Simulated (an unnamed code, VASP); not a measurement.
One calculation of TaS2, two programs

The input INCAR:

```
PREC = Accurate
ENCUT = 520
EDIFF = 1E-6
ISMEAR = 0
SIGMA = 0.019000000000000003
LREAL = False
LASPH = True
NELM = 60
ALGO = Normal
ISIF = 2
LWAVE = False
LCHARG = False
GGA = PE
```

The input KPOINTS:

```
regular mesh
0
Gamma
  9 9 5
```

The input POSCAR:

```
TaS2
1.0
    3.3500000000      0.0000000000      0.0000000000
   -1.6750000000      2.9011851027      0.0000000000
    0.0000000000      0.0000000000      5.8600000000
Ta S
1 2
Direct
    0.0000000000      0.0000000000      0.0000000000
    0.6666666667      0.3333333333      0.7500000000
    0.3333333333      0.6666666667      0.2500000000
```

input.yaml

```yaml
crystal:
  lattice:
    - [3.35, 0.0, 0.0]
    - [-1.675, 2.9011851027, 0.0]
    - [0.0, 0.0, 5.86]
  atoms:
    - { symbol: Ta, position: [0.0, 0.0, 0.0] }
    - { symbol: S, position: [0.6666666667, 0.3333333333, 0.75] }
    - { symbol: S, position: [0.3333333333, 0.6666666667, 0.25] }
hamiltonian:
  xc: pbe
  pseudopotentials: { kind: paw }
kpoints:
  mp_grid: { grid: [9, 9, 5] }
scf:
  occupations: { method: gaussian, width: 0.019 }
output:
  forces: true
  stress: true
  eigenvalues: true
  write_density: true
  write_potential: true
  elf: true
  volumetric_format: npy
```

Alike in both runs: task single point; functional PBE; k mesh 9 × 9 × 5; occupations gaussian, width 0.019 eV; no spin polarisation.

|  | VASP | unnamed code |
| --- | --- | --- |
| version | VASP 6.6.1 | unnamed code |
| potentials or method | VASP PAW PBE potentials, release 64 (Ta_pv, S) | unnamed-code PAW |
| plane-wave cutoff (eV) | 520 | 420 |
| valence electrons in the cell | 23 | 25 |

|  | VASP | unnamed code | unnamed code less VASP |
| --- | --- | --- | --- |
| gap on the k mesh at the Fermi level (eV) | none | none | - |
| pressure (GPa) | 9.1 | 9.1 | 0.00 |
| largest component of the traceless stress (GPa) | 3.43 | 3.36 | -0.069 |
| rms of the force components (eV/Å) | 0.595 | 0.589 | -0.0058 |

Atom by atom the forces differ by 0.006 eV/Å (rms over components). A gap of «none» marks a metal or a gap that the smearing closes. The two sets of potentials don't hold the same shells in valence.

Caveats: this functional lacks dispersion, which binds the layers, so the pressure and a relaxed spacing across them are unreliable; forces of over 1 eV/Å show positions far from the minimum, so gaps and moduli don't describe the material at rest. Spin-orbit coupling is left out, which matters for the levels of Ta.

Run times:

- unnamed code: 3.6 s of wall time on 2 threads of an Intel Xeon at 2.5 GHz (Skylake/Cascade Lake), started by `dft run input.yaml --threads 2 --pin off --max-ram 5632MiB --backend cpu --events-out ev --progress --plain --runs-dir out`.

Each run was timed once on a shared host, so it is rough. A time includes anything else that the run computed. The unnamed code was a development build. These times show the scale of the cost.
